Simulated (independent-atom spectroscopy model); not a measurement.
# Data sheet for BiB₃O₆ from an independent-atom model

Density 5.032 g/cm³ (from a cell in the Crystallography Open Database); formula mass 337 g/mol; mass fractions Bi 61.9 %, B 9.6 %, O 28.5 %.

**X-ray optical constants.** Computed refractive index n = 1 − δ + iβ (Henke tables, independent atoms, no near-edge structure). The attenuation length counts photoabsorption alone, and no critical angle is given where β exceeds 0.3 δ.

| hν (eV) | δ | β | attenuation length (μm) | critical angle (°) |
| --- | --- | --- | --- | --- |
| 66.3 | 6.571e-02 | 6.992e-02 | 0.0213 | – |
| 277 | 5.225e-03 | 1.976e-03 | 0.180 | – |
| 497 | 1.764e-03 | 9.086e-04 | 0.218 | – |
| 724 | 1.181e-03 | 5.972e-04 | 0.228 | – |
| 1740 | 2.537e-04 | 4.351e-05 | 1.30 | 1.29 |
| 4410 | 4.446e-05 | 7.554e-06 | 2.96 | 0.540 |
| 4510.8 | 4.263e-05 | 6.992e-06 | 3.13 | 0.529 |
| 5414.7 | 3.005e-05 | 3.711e-06 | 4.91 | 0.444 |
| 6930.3 | 1.843e-05 | 1.551e-06 | 9.18 | 0.348 |

The total electron density is 1.31 per Å³.

**Electron mean free paths.** Computed with TPP-2M (inelastic) and free-atom Dirac partial waves (elastic, transport); the effective attenuation length for overlayers is L = λ(1 − 0.738 ω) with albedo ω = λ/(λ + λ_tr). The TPP-2M gap parameter is set to 0, which shortens the paths if the solid is an insulator. Both formulas are extrapolated above 2 keV.

TPP-2M valence count per formula unit: 50; free-electron plasmon energy 24.9 eV.

```tsv
energy (eV)	inelastic λ (nm)	elastic (nm)	transport (nm)	albedo	attenuation length (nm)
100	0.510	0.329	0.717	0.416	0.354
200	0.666	0.472	1.72	0.280	0.529
300	0.838	0.614	2.75	0.234	0.694
500	1.17	0.872	4.64	0.201	0.997
700	1.49	1.10	6.52	0.186	1.28
1360	2.45	1.74	13.6	0.153	2.18
2000	3.32	2.28	21.6	0.133	3.00
3010	4.62	3.04	36.6	0.112	4.24
```

**Photoelectron survey.** Simulated survey. Each area is atoms × Dirac-Hartree-Slater cross section × dipole angular factor (unpolarised light) × TPP-2M mean free path, with flat transmission and tabulated elemental binding energies, so there are no chemical shifts. The TPP-2M gap parameter is set to 0, which shortens the paths if the solid is an insulator. Listed are full shells bound by more than 14 eV, with kinetic energy above 150 eV and area above 1 % of the strongest (a doublet is listed only if both partners pass the cuts on binding and kinetic energy, and then whole if its stronger partner passes 1 %); Auger lines and the 2s levels of N, O and F are left out, and shallow levels are bands in real solids.

Conditions: photon energy 1486.7 eV, 54.7° between source and analyser.

| binding energy (eV) | assignment | relative intensity |
| --- | --- | --- |
| 23.8 | Bi 5d5/2 | 13.8 |
| 26.9 | Bi 5d3/2 | 9.7 |
| 92.6 | Bi 5p3/2 | 10.7 |
| 119.0 | Bi 5p1/2 | 4.1 |
| 157.0 | Bi 4f7/2 | 100.0 |
| 159.3 | Bi 5s | 4.1 |
| 162.3 | Bi 4f5/2 | 78.3 |
| 188.0 | B 1s | 10.3 |
| 440.1 | Bi 4d5/2 | 81.7 |
| 464.0 | Bi 4d3/2 | 54.5 |
| 532.0 | O 1s | 98.7 |
| 678.8 | Bi 4p3/2 | 32.9 |
| 805.2 | Bi 4p1/2 | 9.3 |
| 939.0 | Bi 4s | 7.6 |

**X-ray fluorescence.** Simulated primary fluorescence of a thick homogeneous sample (Sherman equation, xraylib cascade cross sections); no secondary enhancement or detector response. Only a fixed set of main lines is modelled (Kα, Kβ; from Sc Lℓ, Lη, Lα, Lβ1-4,6,15, Lγ1-3; from Gd Mα and Mβ, which are rough), and Siegbahn partners within 80 eV are merged at their weighted mean. Lines under 1 keV or 0.3 % are left out.

Conditions: 22.163 keV photons, incidence 45°, take-off 45° from the surface.

```csv
energy (keV),assignment,relative intensity,depth (μm)
2.422,"Bi Mα1,2",2.7,2.0
2.525,Bi Mβ,1.7,2.2
9.419,Bi Lℓ,4.7,9.8
10.731,Bi Lα2,11.2,12
10.839,Bi Lα1,100.0,12
11.712,Bi Lη,2.0,14
12.480,Bi Lβ6,1.8,15
12.691,Bi Lβ4,7.9,16
12.976,"Bi Lβ2,15",27.9,16
13.024,Bi Lβ1,83.5,16
13.211,Bi Lβ3,8.9,16
15.248,Bi Lγ1,13.4,13
15.582,Bi Lγ2,1.7,13
15.709,Bi Lγ3,2.0,13
```

The depth is the 1/e sampling depth of each line in this geometry.
